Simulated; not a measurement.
Suppose Sr2HfO4 takes space group Cmmm (No. 65), with Sr on 4i; Hf on 2b; O on 8m.

Level of theory: DFT PBE, scalar-relativistic, plane waves, PAW. Cutoff 420 eV, Γ-centred mesh, Gaussian smearing, no spin polarisation.

The zero of energy is the elements' standard structures at the same level (O₂ as a molecule); no fitted shifts are applied.

Question: Predict the relaxed structure.

Answer:

Space group Cmmm (No. 65). a = 6.920 Å, b = 11.586 Å, c = 4.057 Å, α = 90.00°, β = 90.00°, γ = 90.00°
| atom | site | symmetry | x | y | z |
| --- | --- | --- | --- | --- | --- |
| Sr | 4i | m2m | 0.5000 | 0.3362 | 0.0000 |
| Hf | 2b | mmm | 0.5000 | 0.0000 | 0.0000 |
| O | 8m | ..2 | 0.2500 | 0.2500 | 0.3230 |

Sr is surrounded by 4 O at 2.39 Å, 4 O at 3.40 Å, 3 Sr at 3.80–3.99 Å and 3 Hf at 3.89–3.95 Å; Hf is surrounded by 8 O at 3.62 Å, 6 Sr at 3.89–3.95 Å and 2 Hf at 4.06 Å; O has 1 O at 1.44 Å, 2 Sr at 2.39 Å, 1 O at 2.62 Å, 2 Sr at 3.40 Å, 2 O at 3.46 Å and 2 Hf at 3.62 Å. Another local minimum with the same sites may exist.

Question: Where does its energy lie, and is it a metal?

Answer: The energy over the elements is −0.47 eV/atom and the gap on the 6×6×10 mesh of the 7-atom cell is 0 eV (a metal).

The last run used Gaussian smearing of 0.10 eV. These runs have no spin–orbit coupling, which can matter for Hf. The cell is a metal run without spin; a magnetic state may lie lower. Symmetry constrained the relaxation, so the result can be a saddle point. Another cell of Sr2HfO4 relaxed alike, in I4/mmm (a Materials Project cell), lies 2.67 eV/atom lower, so this cell isn't the stable form at this level.

Wall-clock times with 7 atoms in the input, where recorded: PBE single point, 7.8 s; PBE cell relaxation (3 runs), 95 s to 5.4 min each. They ran on one thread of Arm Neoverse V1. Launch command: `dft run input.yaml --threads 1 --pin off --max-ram 2560MiB --backend cpu --events-out ev --progress --plain --runs-dir out`. Each time covers all that its run computed. The hosts were shared with other jobs. The program was a development build.
